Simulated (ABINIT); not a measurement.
Wanted: the native input for an ABINIT 10.8.3 (patched build) run.

```yaml
Task: band structure
Functional: PBE
Potentials_or_basis: JTH PAW PBE v2.0
Cutoff: 626 eV
k_mesh: 10 × 10 × 10
Occupations: fermi-dirac, width 0.05 eV
Spin: no spin polarisation
Fine-grid_cutoff: 1224.51 eV
Exchange_and_correlation_inside_the_PAW_spheres: full angular mesh (pawxcdev 0, this build's default; the released program takes 1)
```

The system is Li2O.

```
O Li
1.0
     0.00000    2.32685    2.32685
     2.32685    0.00000    2.32685
     2.32685    2.32685    0.00000
O Li
1 2
Direct
  0.00000 0.00000 0.00000
  0.25000 0.25000 0.25000
  0.75000 0.75000 0.75000
```

The cell comes from a database or a generator and needn't be the stable form of this composition.

The input as run:

run.abi

```
ndtset 2

pp_dirpath "./"
pseudos "O.GGA_PBE-JTH.xml, Li.GGA_PBE-JTH.xml"

acell 6.2184632232 6.2184632232 6.2184632232
rprim
     0.0000000000     0.7071067812     0.7071067812
     0.7071067812     0.0000000000     0.7071067812
     0.7071067812     0.7071067812     0.0000000000
ntypat 2
znucl 8 3
natom 3
typat 1 2 2
xred
     0.0000000000     0.0000000000     0.0000000000
     0.2500000000     0.2500000000     0.2500000000
     0.7500000000     0.7500000000     0.7500000000

ecut 23.0
pawecutdg 45.0

ixc 11

occopt 3
tsmear 0.05 eV

nstep 100

iomode 3
prtwf 0
prteig 0
prtebands 0
enunit 1
prtden1 1

kptopt1 1
ngkpt1 10 10 10
nshiftk1 1
shiftk1 0.0 0.0 0.0
nband1 10
tolvrs1 1.0e-9

iscf2 -2
getden2 1
nband2 16
nbdbuf2 4
tolwfr2 1.0e-11
kptopt2 -9
ndivsm2 8
prteig2 1
kptbounds2
     0.0000000000     0.0000000000     0.0000000000
     0.5000000000     0.0000000000     0.5000000000
     0.5000000000     0.2500000000     0.7500000000
     0.3750000000     0.3750000000     0.7500000000
     0.0000000000     0.0000000000     0.0000000000
     0.5000000000     0.5000000000     0.5000000000
     0.6250000000     0.2500000000     0.6250000000
     0.5000000000     0.2500000000     0.7500000000
     0.5000000000     0.5000000000     0.5000000000
     0.3750000000     0.3750000000     0.7500000000
```

Potentials or basis: JTH PAW PBE v2.0.

The run is started by

```bash
$ abinit run.abi > log 2>&1
```

It gave:

The pressure is -1.7 GPa and the band gap on the k mesh is 4.93 eV, indirect (least direct gap 5.08 eV). The band gap along the path is 4.93 eV, indirect (least direct gap 5.08 eV) and the valence electrons inside the program's atomic spheres are O 4.53; Li 2.13.

It took 47 s on 1 thread of Arm Neoverse V1 (shared host), peak memory 0.13 GiB.
